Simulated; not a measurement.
**MgO2 under changes of volume**

One of the cells (10.390 Å³/atom); the others are scaled copies at fixed shape and fractional positions:

```
CELL_PARAMETERS angstrom
1.60476 0.92651 3.49398
-1.60476 0.92651 3.49398
0.00000 -1.85302 3.49398
ATOMIC_POSITIONS crystal
Mg 0.00000 0.00000 0.00000
O 0.57121 0.57121 0.57121
O 0.42879 0.42879 0.42879
```

The cell comes from a database or a generator and needn't be the stable form of this composition.

| Item | Value |
| --- | --- |
| Program | unnamed code |
| Functional | PBEsol |
| Potentials or basis | all-electron LAPW, scalar-relativistic |
| Cutoff | 599 eV (chosen from the basis error) |
| Basis error allowed | 0.001 eV/atom |
| k mesh | 10 × 10 × 10 |
| Occupations | fermi-dirac, width 0.05 eV |
| Spin | no spin polarisation |

```csv
volume (Å³/atom),energy over the lowest point (meV/atom),pressure (GPa),gap on the mesh (eV),largest force (eV/Å)
9.766,2.70,3.7,2.62,0.000
9.974,0.00,0.5,2.49,0.107
10.182,1.15,-2.3,2.36,0.206
10.390,5.76,-4.8,2.24,0.299
10.598,13.48,-7.1,2.12,0.385
10.805,?,?,?,?
11.013,37.00,-10.9,1.90,0.540
```

Q: What does the run at 10.805 Å³/atom give?

A: Energy over the lowest point 23.98 meV/atom; pressure -9.1 GPa; gap on the mesh 2.01 eV; largest force 0.466 eV/Å.

Worked out: A Birch-Murnaghan fit of order 3 (a polynomial in V^(-2/3)) to the other rows has its minimum at 10.01 Å³/atom with B0 = V·E''(V) = 140 GPa and B' = 4.1 at fixed shape and positions, which overstates the stiffness. It gives 23.95 meV/atom at 10.805 Å³/atom, against the run's 23.98, and -dE/dV = -9.1 GPa, against -9.1. A straight line through the other rows of the gap, of slope -6 eV per unit of ln V (its deformation potential), gives 2.01 eV, against the run's 2.01.

Energies are extrapolated to zero smearing.

A mesh can miss the band edges.

Run times: 7 timed runs behind this (PBEsol single point; inputs of 3 atoms) took 20 to 21 s of wall time each (median 21 s), on 2 threads of Arm Neoverse V1. Launch command: `dft run input.yaml --threads 2 --pin off --max-ram 8192MiB --backend cpu --events-out ev --progress --plain --runs-dir out`. The hosts were shared, so the times are rough. The program was a development build.
